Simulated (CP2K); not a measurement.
Ti2O under changes of volume

One of the cells (11.596 Å³/atom); the others are scaled copies at fixed shape and fractional positions:

```
CELL_PARAMETERS angstrom
2.91940 0.00000 0.00000
-1.45970 2.52827 0.00000
0.00000 0.00000 4.71300
ATOMIC_POSITIONS crystal
Ti 0.33333 0.66667 0.72126
Ti 0.66667 0.33333 0.27874
O 0.00000 0.00000 0.00000
```

```yaml
Program: CP2K 2026.2
Functional: PBE
Potentials_or_basis: POTENTIAL_UZH Ti GTH-PBE-q12, O GTH-PBE-q6; TZVP-MOLOPT-PBE-GTH basis
Density_cutoff: 8163 eV
k_mesh: 10 × 10 × 6
Occupations: fermi-dirac, width 0.05 eV
Spin: no spin polarisation
```

```csv
volume (Å³/atom),energy over the lowest point (meV/atom),pressure (GPa),largest force (eV/Å)
10.900,117.03,29.1,1.095
11.132,79.28,23.1,1.092
11.364,49.81,17.7,1.086
11.596,?,?,?
11.828,12.60,8.3,1.062
12.059,3.52,4.3,1.046
12.291,0.00,0.7,1.029
```

Q: What does the run at 11.596 Å³/atom give?

A: Energy over the lowest point 27.82 meV/atom; pressure 12.8 GPa; largest force 1.075 eV/Å.

Worked out: A Birch-Murnaghan fit of order 3 (a polynomial in V^(-2/3)) to the other rows has its minimum at 12.33 Å³/atom, just outside them, with B0 = V·E''(V) = 182 GPa and B' = 4.2 at fixed shape and positions, which overstates the stiffness. It gives 27.81 meV/atom at 11.596 Å³/atom, against the run's 27.82, and -dE/dV = 12.8 GPa, against 12.8.

Energies are extrapolated to zero smearing.

Caveats: the basis of atomic orbitals isn't converged, which shifts pressures, moduli and gaps; forces of over 1 eV/Å show positions far from the minimum, so gaps and moduli don't describe the material at rest.

Timing: 7 timed runs behind this (PBE single point; inputs of 3 atoms) took 1.7 to 2.7 min of wall time each (median 2.2 min), on one thread of Arm Neoverse V1. Launch command: `OMP_NUM_THREADS=1 cp2k.psmp -i ti2o_eos.inp -o ti2o_eos.out`. The hosts were shared with other jobs, which can slow a run.
